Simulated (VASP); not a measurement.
Runs of VASP 6.6.1 on TaRu. It takes space group Pm-3m (No. 221, cubic). The conventional cell has a = 3.187 Å, b = 3.187 Å, c = 3.187 Å, α = 90.00°, β = 90.00°, γ = 90.00°. Ta (site symmetry m-3m) has 8 Ru at 2.76 Å as nearest neighbours. Around Ru (site symmetry m-3m) lie 8 Ta at 2.76 Å. 

| task | level | potentials or basis | spin | U | cell | k mesh | cutoff (eV) | smearing | monkhorst-Pack mesh | other keys | gap on the mesh (eV) | pressure (GPa) |
| --- | --- | --- | --- | --- | --- | --- | --- | --- | --- | --- | --- | --- |
| single point | PBE | VASP PAW PBE potentials, release 64 (Ta_pv, Ru_pv) | off | - | as given | 8 × 8 × 8 | 520 | gaussian 0.02 eV | - | - | none | (a) |
| relaxation of cell and atoms | revPBE+D2 | VASP PAW PBE potentials, release 64 (Ta, Ru) | SOC, no magnetisation | - | relaxed | 6 × 6 × 6 | 580 | gaussian 0.01 eV | - | - | - | 0.0 |
| electron localisation function | PBE+rVV10 | VASP PAW PBE potentials, release 64 (Ta_pv, Ru_pv) | off | - | as given | 8 × 8 × 8 | 520 | gaussian 0.01 eV | - | LREAL = Auto | none | -4.8 |
| core levels | SCAN+D3(BJ)+U | VASP PAW PBE potentials, release 54 (Ta, Ru) | off | Ru d U = 5 eV, Ta d U = 3.5 eV | cell strained at random at fixed volume | 8 × 8 × 8 | 500 | methfessel-paxton 0.2 eV | yes | shifted = yes; PREC = Normal | - | -14.1 |

Task: Estimate the missing entries.

Result: (a) -2.8.

Caveats: the PAW data sets were made with another functional, which shifts forces and pressure a little (some runs); pairwise dispersion overbinds metals, which lowers pressure and volume (some runs); U without spin polarisation on a metal has little footing (some runs); the U is typed as a test and isn't derived for this compound (some runs).

A k mesh can miss the band edges, and rows without SOC leave out spin-orbit coupling on Ru, Ta.

A gap of «none» marks a metal or a gap under the smearing width.

The runs don't all hold the same shells in valence.

Cost: 4 timed runs behind this (inputs of 2 atoms) took 9.2 s to 3 min of wall time each, on one MPI rank of Intel Xeon Platinum 8488C (Sapphire Rapids). Among them: PBE single point, 9.2 s; revPBE+D2 cell relaxation with spin-orbit coupling, 3 min. Launch command of the longest: `mpirun -np 1 vasp_ncl > vasp.out`. This isn't a like-for-like benchmark. The hosts were shared with other jobs.
